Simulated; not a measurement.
This was printed by a script on the program, Python API, for a single point from a YAML input of TlSbF₆, space group R-3m. What did the script look like? Level of theory: LDA, PAW, cutoff 470 eV, 4×4×4 k-points, fixed occupations.

```
Tl Sb F
1.0
     3.84578    2.22036    2.56969
    -3.84578    2.22036    2.56969
     0.00000   -4.44073    2.56969
Tl Sb F
1 1 6
Cartesian
  0.0000 0.0000 0.0000
  0.0000 0.0000 3.8545
  0.0000 1.5335 4.9725
  1.3280 -0.7667 4.9725
  -1.3280 0.7667 2.7366
  0.0000 -1.5335 2.7366
  1.3280 0.7667 2.7366
  -1.3280 -0.7667 4.9725
```

Running `python tlsbf6.py` prints:
```text
F = -22245.7387 eV for 8 atoms
E(sigma -> 0) = -22245.7387 eV, TS = 0.0 eV
closed by deck_thresholds after 7 iterations
gap on the k mesh: 4.167 eV
lowest empty less highest filled band, by band count: 4.167 eV
band  energy (eV)  occupation, at k = [0.0, 0.0, 0.0]
   1     -26.4603    2.0000
   2     -26.4603    2.0000
   3     -25.9248    2.0000
   4     -25.9196    2.0000
   5     -25.9196    2.0000
   6     -20.2611    2.0000
   7     -19.2230    2.0000
   8     -19.2175    2.0000
   9     -19.2175    2.0000
  10     -18.2164    2.0000
  11     -18.2164    2.0000
  12      -6.4134    2.0000
  13      -5.7033    2.0000
  14      -5.7033    2.0000
  15      -5.6620    2.0000
  16      -5.6620    2.0000
  17      -5.6447    2.0000
  18      -2.8365    2.0000
  19      -2.8365    2.0000
  20      -2.7708    2.0000
  21      -1.2389    2.0000
  22      -1.2389    2.0000
  23      -0.8839    2.0000
  24      -0.5747    2.0000
  25      -0.5747    2.0000
  26      -0.5265    2.0000
  27      -0.5265    2.0000
  28      -0.5030    2.0000
  29      -0.3082    2.0000
  30       0.1150    2.0000
  31       0.1150    2.0000
  32       0.2801    2.0000
  33       0.2801    2.0000
  34       0.3306    2.0000
  35       0.7854    2.0000
  36       6.6444    0.0000
  37       8.4951    0.0000
  38       9.6036    0.0000
  39       9.6036    0.0000
  40      12.0313    0.0000
  41      12.0313    0.0000
  42      12.2449    0.0000
energy terms (eV)
  e_band                           -584.80658
  e_kinetic                        1767.10141
  e_local                         -7109.53729
  e_nonlocal                       1154.91700
  e_hartree                        2815.01952
  e_xc                             -829.90251
  e_vxc                            -840.04832
  e_paw                          -15428.46759
  e_vpaw                          -1187.28992
  e_augmentation_tail                 0.00967
  e_ewald                         -4615.97572
  e_core_change                       1.09677
cutoffs (eV): 470.0 1880.0  FFT grid: [40, 40, 40]
cell volume 131.656 A^3, 12 symmetry operations
```

The script that was run (others could print the same):

`tlsbf6.py`
```python
# -*- coding: utf-8 -*-
'''Run a YAML input for TlSbF6 from Python.'''

import dft as az

INPUT = '''
crystal:
  lattice:
    - [3.845783, 2.220364, 2.569687]
    - [-3.845783, 2.220364, 2.569687]
    - [0.0, -4.440728, 2.569687]
  atoms:
    - { symbol: Tl, position: [0.0, 0.0, 0.0] }
    - { symbol: Sb, position: [0.5, 0.5, 0.5] }
    - { symbol: F, position: [0.760121, 0.760121, 0.4148] }
    - { symbol: F, position: [0.760121, 0.4148, 0.760121] }
    - { symbol: F, position: [0.239879, 0.5852, 0.239879] }
    - { symbol: F, position: [0.239879, 0.239879, 0.5852] }
    - { symbol: F, position: [0.5852, 0.239879, 0.239879] }
    - { symbol: F, position: [0.4148, 0.760121, 0.760121] }
kpoints:
  mp_grid: { kspacing: 0.4 }
hamiltonian:
  xc: lda
scf:
  occupations: { method: fixed }
basis:
  ecutwfc: 470
output:
  stress: true
  eigenvalues: true
'''

out = az.Session.from_yaml(INPUT).plan(threads=1).execute()
rep = out.report

n_atoms = len(rep['lattice']['sites'])
print('F =', round(rep['free_energy_ev'], 4), 'eV for', n_atoms, 'atoms')
print('E(sigma -> 0) =', round(rep['energy_sigma0_ev'], 4), 'eV, TS =', round(rep['entropy_ts_ev'], 5), 'eV')
print('closed by', rep['closed_by'], 'after', rep['n_iterations'], 'iterations')

gap = None if 'band_edges_ev' not in rep else rep['band_edges_ev'][1] - rep['band_edges_ev'][0]
print('gap on the k mesh:', 'withheld (metal, or smearing too wide to tell)' if gap is None else f'{gap:.3f} eV')
print('lowest empty less highest filled band, by band count:', round(rep['gap_by_band_count_ev'], 3), 'eV')

print('band  energy (eV)  occupation, at k =', rep['kpoints_frac'][0])
for band, (e, occ) in enumerate(zip(rep['eigenvalues_ev'][0], rep['occupations'][0]), start=1):
    print(f'{band:4d} {e:12.4f} {occ:9.4f}')

print('energy terms (eV)')
for term, value in rep['components'].items():
    if abs(value) > 1e-9:
        print(f'  {term:26s} {value:16.5f}')

used = rep['setup']
print('cutoffs (eV):', used['ecut_ev'], used['ecutrho_ev'], ' FFT grid:', used['fft_dense'])
print('cell volume {:.3f} A^3, {} symmetry operations'.format(used['cell_volume_ang3'], used['n_sym_ops']))
```

Reading the output:
- Absolute energies stand on the zero of these potentials, so only differences at equal settings mean something. A total without «per atom» is that of the cell as typed.
- The energy terms are those on the plane-wave grid, with the one-centre PAW part apart; e_band, e_vxc and e_vpaw aren't summands of the total.
- This cell is a computed structure, which may not be the phase found in nature.
- Gaps and levels are Kohn-Sham values on a finite set of k-points, without spin-orbit coupling.
- The whole script took 3.8 s on 1 thread of Intel(R) Xeon(R) Platinum 8375C CPU @ 2.90GHz (Ice Lake) (shared host), peak memory 0.46 GiB.

(A comment or docstring line of the script was reworded after the run, the code is as it ran; lines on the test bed's own set-up are left out of the output.)
